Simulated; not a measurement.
# LiCd under strains and displacements

All numbers below come from DFT PBE, scalar-relativistic, plane waves, PAW.

Settings: cutoff 420 eV, Γ-centred mesh 10×10×10 on the computed 4-atom cell, Gaussian smearing of 0.10 eV; no spin polarisation.

Reference cell:

```xyz
4
Lattice="0.0000 3.3324 3.3324 3.3324 0.0000 3.3324 3.3324 3.3324 0.0000" Properties=species:S:1:pos:R:3 pbc="T T T"
Li    1.6662    1.6662    1.6662
Li    0.0000    0.0000    0.0000
Cd    4.9986    4.9986    4.9986
Cd    3.3324    3.3324    3.3324
```

Each variant moves atoms of this cell by the vectors given, if any (Å), and then applies a symmetric strain (tensor components, Cartesian axes). The reference cell isn't relaxed at this level. Energies are per atom at zero smearing, counted from the lowest variant. Pressure is positive in compression.

1. no strain; moves: Cd3 (0.133, 0.077, -0.164)
2. strain (xx yy zz yz xz xy, %) 4.06 3.27 4.67 -0.52 -1.00 0.34; moves: Li1 (0.024, -0.011, -0.021); Li2 (-0.016, -0.030, 0.007); Cd3 (-0.006, 0.008, 0.000); Cd4 (-0.002, 0.032, 0.014)
3. strain (xx yy zz yz xz xy, %) 4.42 4.42 -1.58 0.00 0.00 0.00

| result | ΔE (meV/atom) | P (GPa) | largest force (eV/Å) |
| --- | --- | --- | --- |
| A | 24.0 | 1.89 | 1.02 |
| B | 0.0 | -1.23 | 0.00 |
| C | 11.7 | -2.42 | 0.11 |

(1) Which variant gave which result?

Results:

(1) A is 1, B is 3, C is 2. The pressure falls as the cell grows: from the smallest volume to the largest the variants are 1, 3, 2.

Cost: 3 timed runs behind this (PBE single point; inputs of 4 atoms) took 6 to 45 s of wall time each, on one thread (processor not recorded). The program was a development build.
